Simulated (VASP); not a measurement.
# AlGaN2 (P3m1) in VASP: further runs

Runs on AlGaN2. Level: LDA. Tasks: equation of state.

Everything below comes from runs of VASP 6.6.1. Logs are shortened: lines on timing, memory, paths and dates and some standing lists are left out, and cuts for length are marked.

## (1) The crystal as given

It takes space group P3m1 (No. 156, trigonal). The conventional cell has a = 3.122 Å, b = 3.122 Å, c = 5.059 Å, α = 90.00°, β = 90.00°, γ = 120.00°. Around Ga (site symmetry 3m) lie 4 N at 1.92 to 1.94 Å. Al (site symmetry 3m) is surrounded by 4 N at 1.88 to 1.89 Å. N (site symmetry 3m) is surrounded by 1 Al at 1.88 Å and 3 Ga at 1.92 Å. N (site symmetry 3m) is surrounded by 3 Al at 1.89 Å and 1 Ga at 1.94 Å.

The cell comes from a database or a generator and needn't be the stable form of this composition.

## (2) Equation of state, LDA, 10.25 Å³/atom (a relaxed cell with its volume scaled by 0.96)

File INCAR:

```
SYSTEM = AlGaN2
  PREC = Accurate
  ENCUT = 520
  EDIFF = 1E-7
  ISMEAR = 0
  SIGMA = 0.02
  LREAL = .FALSE.
  LASPH = .TRUE.
  NELM = 100
  ALGO = Normal
  ISIF = 2
  LWAVE = .FALSE.
  LCHARG = .FALSE.
  GGA = CA
  KPAR = 2
```

File KPOINTS:

```
regular mesh
0
G
  8 8 4
  0 0 0
```

File POSCAR:

```
AlGaN2                                  
1.0
    3.0801506667     -0.0000000000     -0.0000000000
   -1.5400753333      2.6674887248      0.0000000000
   -0.0000000000     -0.0000000000      4.9906504226
  Ga              Al              N             
     1     1     2
Direct
     0.6666666667000030    0.3333333332999970    0.4971159307929217
     1.0000000000000000    1.0000000000000000    0.9994664837490516
     0.0000000000000000    0.0000000000000000    0.6270679858156385
     0.6666666667000030    0.3333333332999970    0.1127496096423852
```

Potentials or basis: VASP PAW LDA potentials, release 64 (Ga_d, Al, N).

The run is started by

```bash
$ cat potpaw_LDA.64/Ga_d/POTCAR potpaw_LDA.64/Al/POTCAR potpaw_LDA.64/N/POTCAR > POTCAR
$ mpirun -np 2 vasp_std > vasp.out
```

OUTCAR:

```text
SYSTEM = AlGaN2
   PREC = Accurate
   ENCUT = 520
   EDIFF = 1E-7
   ISMEAR = 0
   LREAL = .FALSE.
   LASPH = .TRUE.
   NELM = 100
   ISIF = 2
   GGA = CA

 ion  position               nearest neighbor table
   1  0.667  0.333  0.497-   3 1.89   3 1.89   3 1.89   4 1.92   2 3.05   2 3.05   2 3.05   2 3.07
                             2 3.07   2 3.07
   2  0.000  0.000  0.999-   3 1.86   4 1.87   4 1.87   4 1.87   1 3.05   1 3.05   1 3.05   1 3.07
                             1 3.07   1 3.07
   3  0.000  0.000  0.627-   2 1.86   1 1.89   1 1.89   1 1.89
   4  0.667  0.333  0.113-   2 1.87   2 1.87   2 1.87   1 1.92

  LATTYP: Found a hexagonal cell.
 ALAT       =     3.0801506667
 C/A-ratio  =     1.6202617867

  Lattice vectors:

 A1 = (   3.0801506667,   0.0000000000,   0.0000000000)
 A2 = (  -1.5400753333,   2.6674887248,   0.0000000000)
 A3 = (   0.0000000000,   0.0000000000,   4.9906504226)

Analysis of symmetry for initial positions (statically):
=====================================================================
 Subroutine PRICEL returns:
 Original cell was already a primitive cell.

 Routine SETGRP: Setting up the symmetry group for a
 hexagonal supercell.

 Subroutine GETGRP returns: Found  6 space group operations
 (whereof  6 operations were pure point group operations)
 out of a pool of 24 trial point group operations.

The static configuration has the point symmetry C_3v.

Analysis of symmetry for dynamics (positions and initial velocities):
=====================================================================
 Subroutine PRICEL returns:
 Original cell was already a primitive cell.

 Routine SETGRP: Setting up the symmetry group for a
 hexagonal supercell.

 Subroutine GETGRP returns: Found  6 space group operations
 (whereof  6 operations were pure point group operations)
 out of a pool of 24 trial point group operations.

The dynamic configuration has the point symmetry C_3v.

 Subroutine INISYM returns: Found  6 space group operations
 (whereof  6 operations are pure point group operations),
 and found     1 'primitive' translations

----------------------------------------------------------------------------------------

                                     Primitive cell

  volume of cell :      41.0045

  direct lattice vectors                    reciprocal lattice vectors
     3.080150667  0.000000000  0.000000000     0.324659443  0.187442217  0.000000000
    -1.540075333  2.667488725  0.000000000     0.000000000  0.374884434  0.000000000
     0.000000000  0.000000000  4.990650423     0.000000000  0.000000000  0.200374684

  length of vectors
     3.080150667  3.080150667  4.990650423     0.374884434  0.374884434  0.200374684

  position of ions in fractional coordinates (direct lattice)
     0.666666667  0.333333333  0.497115931
     0.000000000  0.000000000  0.999466484
     0.000000000  0.000000000  0.627067986
     0.666666667  0.333333333  0.112749610

  ion indices of the primitive-cell ions
   primitive index   ion index
                 1           1
                 2           2
                 3           3
                 4           4

----------------------------------------------------------------------------------------

 KPOINTS: regular mesh

Automatic generation of k-mesh.
 Grid dimensions read from file:
 generate k-points for:    8    8    4

 Generating k-lattice:

  Cartesian coordinates                     Fractional coordinates (reciprocal lattice)
     0.040582430  0.023430277  0.000000000     0.125000000  0.000000000  0.000000000
     0.000000000  0.046860554  0.000000000     0.000000000  0.125000000  0.000000000
     0.000000000  0.000000000  0.050093671     0.000000000  0.000000000  0.250000000

  Length of vectors
     0.046860554  0.046860554  0.050093671

  Shift w.r.t. Gamma in fractional coordinates (k-lattice)
     0.000000000  0.000000000  0.000000000

 Subroutine IBZKPT returns following result:
 ===========================================

 Found     35 irreducible k-points:

 Following reciprocal coordinates:
            Coordinates               Weight
  0.000000  0.000000  0.000000      1.000000
  0.125000  0.000000  0.000000      6.000000
  0.250000  0.000000  0.000000      6.000000
  0.375000  0.000000  0.000000      6.000000
  0.500000  0.000000  0.000000      3.000000
  0.125000  0.125000  0.000000      6.000000
[... 16 lines left out ...]
 -0.125000  0.500000  0.250000     12.000000
  0.250000  0.250000  0.250000     12.000000
 [... further k-points ...]
   k-points           NKPTS =     35   k-points in BZ     NKDIM =     35   number of bands    NBANDS=     17
   number of dos      NEDOS =    301   number of ions     NIONS =      4
   total plane-waves  NPLWV =  23040
   dimension x,y,z NGX =    24 NGY =   24 NGZ =   40
   dimension x,y,z NGXF=    48 NGYF=   48 NGZF=   80
   ions per type =               1   1   2
   NGX,Y,Z   is equivalent  to a cutoff of  12.95, 12.95, 13.32 a.u.
   NGXF,Y,Z  is equivalent  to a cutoff of  25.91, 25.91, 26.65 a.u.
 SYSTEM =  AlGaN2
   PREC   = accura    normal or accurate (medium, high low for compatibility)
   ISTART =      0    job   : 0-new  1-cont  2-samecut
   ICHARG =      2    charge: 1-file 2-atom 10-const
   ISPIN  =      1    spin polarized calculation?
   LNONCOLLINEAR =      F non collinear calculations
   LSORBIT =      F    spin-orbit coupling
   LASPH  =      T    aspherical Exc in radial PAW
   ENCUT  =  520.0 eV  38.22 Ry    6.18 a.u.   5.73  5.73  9.28*2*pi/ulx,y,z
   NELM   =    100;   NELMIN=  2; NELMDL= -5     # of ELM steps
   EDIFF  = 0.1E-06   stopping-criterion for ELM
   LREAL  =      F    real-space projection
   EDIFFG = 0.1E-05   stopping-criterion for IOM
   NSW    =      0    number of steps for IOM
   IBRION =     -1    ionic relax: 0-MD 1-quasi-New 2-CG
   NFREE  =      0    steps in history (QN), initial steepest desc. (CG)
   ISIF   =      2    stress and relaxation
   ISYM   =      2    0-nonsym 1-usesym 2-fastsym
   POTIM  = 0.5000    time-step for ionic-motion
   TEBEG  =    0.0;   TEEND  =   0.0 temperature during run
   PSTRESS=    0.0 pullay stress
   NELECT =      26.0000    total number of electrons
   NUPDOWN=      -1.0000    fix difference up-down
   EMIN   =  10.00;   EMAX   =-10.00  energy-range for DOS
   EFERMI =   0.00;   METHOD = LEGACY
   ISMEAR =     0;   SIGMA  =   0.02  broadening in eV -4-tet -1-fermi 0-gaus
   EFERMI_NEDOS =   21; number of points for ismear=-14 and -15
   IALGO  =     38    algorithm
   IMIX   =      4    mixing-type and parameters
     AMIX     =   0.40;   BMIX     =  1.00
     AMIX_MAG =   1.60;   BMIX_MAG =  1.00
  volume/ion in A,a.u.               =      10.25        69.18
  Fermi-wavevector in a.u.,A,eV,Ry     =   1.406443  2.657791 26.913427  1.978081
  Thomas-Fermi vector in A             =   2.528803
   LORBIT       =      0    0 simple, 1 ext, 2 COOP (PROOUT), +10 PAW based schemes
   GGA     = CA    functional components
   LHFCALC =     F    Hartree Fock is set to
   AEXX    =    0.0000 exact exchange contribution
   IVDW    =     0    specifies the selected vdW correction
   LEPSILON=     F    determine dielectric tensor
   LRPA    =     F    only Hartree local field effects (RPA)
 non-spin polarized calculation
 Gauss-broadening in eV      SIGMA  =   0.02
  energy-cutoff  :      520.00
  volume of cell :       41.00
 maximum number of plane-waves:      1124
 NGX is ok and might be reduce to    24
   NGX = 11   NGY = 11   NGZ = 19

 number of electron      25.9999998 magnetization

 Free energy of the ion-electron system (eV)
  ---------------------------------------------------
  ext. energy  EPLUGINS =         0.00000000
  ---------------------------------------------------
  free energy    TOTEN  =       -30.29363558 eV

  energy without entropy =      -30.29363558  energy(sigma->0) =      -30.29363558

 E-fermi :   6.3486     XC(G=0): -12.0197

 val. band max:        6.2137406338   @ k =   0.0000   0.0000   0.0000
 cond. band min:       9.5889204531   @ k =   0.0000   0.0000   0.0000
 fundamental gap:      3.3751798193
 Fermi energy:         6.3486069457

 k-point     1 :       0.0000    0.0000    0.0000
  band No.  band energies     occupation
      1      -9.8214      2.00000
      2      -8.3610      2.00000
      3      -7.0832      2.00000
      4      -7.0832      2.00000
      5      -6.7514      2.00000
      6      -6.7514      2.00000
[... 9 lines left out ...]
     16      16.2144      0.00000
     17      16.9889      0.00000

 k-point     2 :       0.1250    0.0000    0.0000
  band No.  band energies     occupation
      1      -9.6313      2.00000
      2      -8.3014      2.00000
      3      -7.0555      2.00000
      4      -7.0477      2.00000
      5      -6.7813      2.00000
      6      -6.7525      2.00000
[... 9 lines left out ...]
     16      15.4841      0.00000
     17      16.1371      0.00000

 k-point     3 :       0.2500    0.0000    0.0000
  band No.  band energies     occupation
      1      -9.1587      2.00000
      2      -8.1578      2.00000
      3      -6.9693      2.00000
      4      -6.9462      2.00000
      5      -6.7968      2.00000
      6      -6.7451      2.00000
[... 9 lines left out ...]
     16      14.2642      0.00000
     17      15.4647      0.00000

 k-point     4 :       0.3750    0.0000    0.0000
  band No.  band energies     occupation
      1      -8.7401      2.00000
      2      -7.9527      2.00000
      3      -6.9422      2.00000
      4      -6.9148      2.00000
      5      -6.7097      2.00000
      6      -6.4485      2.00000
[... 9 lines left out ...]
     16      13.4113      0.00000
     17      16.0290      0.00000

 k-point     5 :       0.5000    0.0000    0.0000
  band No.  band energies     occupation
      1      -8.6209      2.00000
      2      -7.8276      2.00000
      3      -6.9591      2.00000
      4      -6.9022      2.00000
      5      -6.6836      2.00000
      6      -6.0579      2.00000
[... 9 lines left out ...]
     16      13.3494      0.00000
     17      16.2931      0.00000

 k-point     6 :       0.1250    0.1250    0.0000
  band No.  band energies     occupation
      1      -9.2974      2.00000
      2      -8.2016      2.00000
      3      -7.0141      2.00000
      4      -6.9553      2.00000
      5      -6.8154      2.00000
      6      -6.7452      2.00000
[... 9 lines left out ...]
     16      14.3934      0.00000
     17      15.1983      0.00000
[... 281 lines left out ...]
 k-point    21 :      -0.1250    0.3750    0.2500
  band No.  band energies     occupation
      1      -8.7767      2.00000
      2      -7.9747      2.00000
      3      -6.9582      2.00000
      4      -6.8842      2.00000
      5      -6.7804      2.00000
      6      -6.5695      2.00000
[... 9 lines left out ...]
     16      14.1105      0.00000
     17      15.7822      0.00000

 k-point    22 :       0.3750    0.1250    0.2500
  band No.  band energies     occupation
      1      -8.5948      2.00000
      2      -7.7643      2.00000
      3      -6.9542      2.00000
      4      -6.9089      2.00000
      5      -6.7206      2.00000
      6      -6.1740      2.00000
[... 9 lines left out ...]
     16      14.5895      0.00000
     17      14.9929      0.00000

 k-point    23 :      -0.1250    0.5000    0.2500
  band No.  band energies     occupation
      1      -8.6004      2.00000
      2      -7.7601      2.00000
      3      -6.9485      2.00000
      4      -6.9066      2.00000
      5      -6.7214      2.00000
      6      -6.1540      2.00000
[... 9 lines left out ...]
     16      14.1317      0.00000
     17      15.7537      0.00000

 k-point    24 :       0.2500    0.2500    0.2500
  band No.  band energies     occupation
      1      -8.5927      2.00000
      2      -7.7677      2.00000
      3      -6.9612      2.00000
      4      -6.8662      2.00000
      5      -6.7815      2.00000
      6      -6.2088      2.00000
[... 9 lines left out ...]
     16      14.4596      0.00000
     17      15.3417      0.00000

 [... further k-points ...]

------------------------ aborting loop because EDIFF is reached ----------------------------------------

  FORCE on cell =-STRESS in cart. coord.  units (eV):
  Direction    XX          YY          ZZ          XY          YZ          ZX
  --------------------------------------------------------------------------------------
  -------------------------------------------------------------------------------------
  Total        2.4435271      2.4435271      2.3747518      0.0000000      0.0000000      0.0000000
  in kB       95.4764028     95.4764028     92.7891305      0.0000000      0.0000000      0.0000000
  external PRESSURE =      94.5806454 kB  Pullay stress =       0.0000000 kB

 VOLUME and BASIS-vectors are now :
 -----------------------------------------------------------------------------
  energy-cutoff  :      520.00
  volume of cell :       41.00
      direct lattice vectors                 reciprocal lattice vectors
     3.080150667  0.000000000  0.000000000     0.324659443  0.187442217  0.000000000
    -1.540075333  2.667488725  0.000000000     0.000000000  0.374884434  0.000000000
     0.000000000  0.000000000  4.990650423     0.000000000  0.000000000  0.200374684

 POSITION                                       TOTAL-FORCE (eV/Angst)
 -----------------------------------------------------------------------------------
      1.54008      0.88916      2.48093        -0.000000      0.000000     -0.022869
      0.00000      0.00000      4.98799        -0.000000      0.000000      0.026364
      0.00000      0.00000      3.12948         0.000000      0.000000      0.017407
      1.54008      0.88916      0.56269        -0.000000      0.000000     -0.020902
 -----------------------------------------------------------------------------------
    total drift:                               -0.000001      0.000000     -0.000048

  FREE ENERGIE OF THE ION-ELECTRON SYSTEM (eV)
  ---------------------------------------------------
  free  energy   TOTEN  =       -30.2936355788 eV

  energy  without entropy=      -30.2936355788  energy(sigma->0) =      -30.29363558
```

It took 9.8 s on 2 MPI ranks of Intel Xeon Platinum 8259CL at 2.50GHz (Skylake/Cascade Lake), shared host; peak memory 0.14 GiB.

What came out:

```yaml
Free_energy: -30.2936 eV
Pressure: 9.5 GPa
Largest_force: 0.026 eV/Å
Band_gap_on_the_k_mesh: 3.38 eV, direct
```

## (3) Equation of state, LDA, 10.46 Å³/atom (a relaxed cell with its volume scaled by 0.98)

INCAR is that of step 2.

KPOINTS is that of step 2.

POSCAR, as its differences from that of step 2:

```diff
@@ -2,5 +2,5 @@
 1.0
-    3.0801506667     -0.0000000000     -0.0000000000
-   -1.5400753333      2.6674887248      0.0000000000
-   -0.0000000000     -0.0000000000      4.9906504226
+    3.1013937564     -0.0000000000     -0.0000000000
+   -1.5506968781      2.6858857801      0.0000000000
+   -0.0000000000     -0.0000000000      5.0250697891
   Ga              Al              N
```

Potentials or basis: VASP PAW LDA potentials, release 64 (Ga_d, Al, N).

The run is started by

```bash
$ cat potpaw_LDA.64/Ga_d/POTCAR potpaw_LDA.64/Al/POTCAR potpaw_LDA.64/N/POTCAR > POTCAR
$ mpirun -np 2 vasp_std > vasp.out
```

Wall time 10 s (2 MPI ranks of Intel Xeon Platinum 8259CL at 2.50GHz (Skylake/Cascade Lake), shared host); peak memory 0.15 GiB.

Results (log left out):

```yaml
Free_energy: -30.3314 eV
Pressure: 4.6 GPa
Largest_force: 0.012 eV/Å
Band_gap_on_the_k_mesh: 3.22 eV, direct
```

## (4) Equation of state, LDA, 10.68 Å³/atom

INCAR is that of step 3.

KPOINTS is that of step 3.

POSCAR, as its differences from that of step 3:

```diff
@@ -2,5 +2,5 @@
 1.0
-    3.1013937564     -0.0000000000     -0.0000000000
-   -1.5506968781      2.6858857801      0.0000000000
-   -0.0000000000     -0.0000000000      5.0250697891
+    3.1223497553     -0.0000000000     -0.0000000000
+   -1.5611748776      2.7040342075      0.0000000000
+   -0.0000000000     -0.0000000000      5.0590239933
   Ga              Al              N
```

The run is started by

```bash
$ cat potpaw_LDA.64/Ga_d/POTCAR potpaw_LDA.64/Al/POTCAR potpaw_LDA.64/N/POTCAR > POTCAR
$ mpirun -np 2 vasp_std > vasp.out
```

Wall time 10 s (2 MPI ranks of Intel Xeon Platinum 8259CL at 2.50GHz (Skylake/Cascade Lake), shared host); peak memory 0.14 GiB.

The run converged. Its results:

| Quantity | Value |
| --- | --- |
| Free energy | -30.3445 eV |
| Pressure | 0.2 GPa |
| Largest force | 0.007 eV/Å |
| Band gap on the k mesh | 3.07 eV, direct |

## (5) Equation of state, LDA, 10.89 Å³/atom (a relaxed cell with its volume scaled by 1.02)

INCAR is that of step 4.

KPOINTS is that of step 4.

POSCAR, as its differences from that of step 4:

```diff
@@ -2,5 +2,5 @@
 1.0
-    3.1223497553     -0.0000000000     -0.0000000000
-   -1.5611748776      2.7040342075      0.0000000000
-   -0.0000000000     -0.0000000000      5.0590239933
+    3.1430281709     -0.0000000000     -0.0000000000
+   -1.5715140854      2.7219422407      0.0000000000
+   -0.0000000000     -0.0000000000      5.0925284398
   Ga              Al              N
```

The run is started by

```bash
$ cat potpaw_LDA.64/Ga_d/POTCAR potpaw_LDA.64/Al/POTCAR potpaw_LDA.64/N/POTCAR > POTCAR
$ mpirun -np 2 vasp_std > vasp.out
```

Run time: 10 s. Hardware: 2 MPI ranks of Intel Xeon Platinum 8259CL at 2.50GHz (Skylake/Cascade Lake), shared host; peak memory 0.14 GiB.

Results (log left out):

- Free energy: -30.3353 eV
- Pressure: -3.8 GPa
- Largest force: 0.020 eV/Å
- Band gap on the k mesh: 2.93 eV, direct

## (6) Equation of state, LDA, 11.11 Å³/atom (a relaxed cell with its volume scaled by 1.04)

INCAR is that of step 5.

KPOINTS is that of step 5.

POSCAR, as its differences from that of step 5:

```diff
@@ -2,5 +2,5 @@
 1.0
-    3.1430281709     -0.0000000000     -0.0000000000
-   -1.5715140854      2.7219422407      0.0000000000
-   -0.0000000000     -0.0000000000      5.0925284398
+    3.1634380166     -0.0000000000     -0.0000000000
+   -1.5817190082      2.7396176856      0.0000000000
+   -0.0000000000     -0.0000000000      5.1255977329
   Ga              Al              N
```

Potentials or basis: VASP PAW LDA potentials, release 64 (Ga_d, Al, N).

The run is started by

```bash
$ cat potpaw_LDA.64/Ga_d/POTCAR potpaw_LDA.64/Al/POTCAR potpaw_LDA.64/N/POTCAR > POTCAR
$ mpirun -np 2 vasp_std > vasp.out
```

Wall time 9.9 s (2 MPI ranks of Intel Xeon Platinum 8259CL at 2.50GHz (Skylake/Cascade Lake), shared host); peak memory 0.15 GiB.

It converged, with:

```
Free energy            : -30.3060 eV
Pressure               : -7.3 GPa
Largest force          : 0.031 eV/Å
Band gap on the k mesh : 2.78 eV, direct
```

## (7) Equation of state, LDA

This step only gathers the single runs of the series.

Results:

```
Equilibrium volume                        : 10.69 Å³/atom
Bulk modulus at fixed shape and positions : 207 GPa
Pressure derivative of the bulk modulus   : 4.2 (rough: it moves with the points fitted)
```

Energy against volume, from the lowest point:
| volume (Å³/atom) | energy (meV/atom) |
| --- | --- |
| 10.251 | 12.72 |
| 10.465 | 3.27 |
| 10.678 | 0.00 |
| 10.892 | 2.30 |
| 11.105 | 9.62 |

Caveat: the cell was scaled at fixed shape and fractional positions, which overstates the stiffness of a crystal with free parameters, most of all of layers and chains.
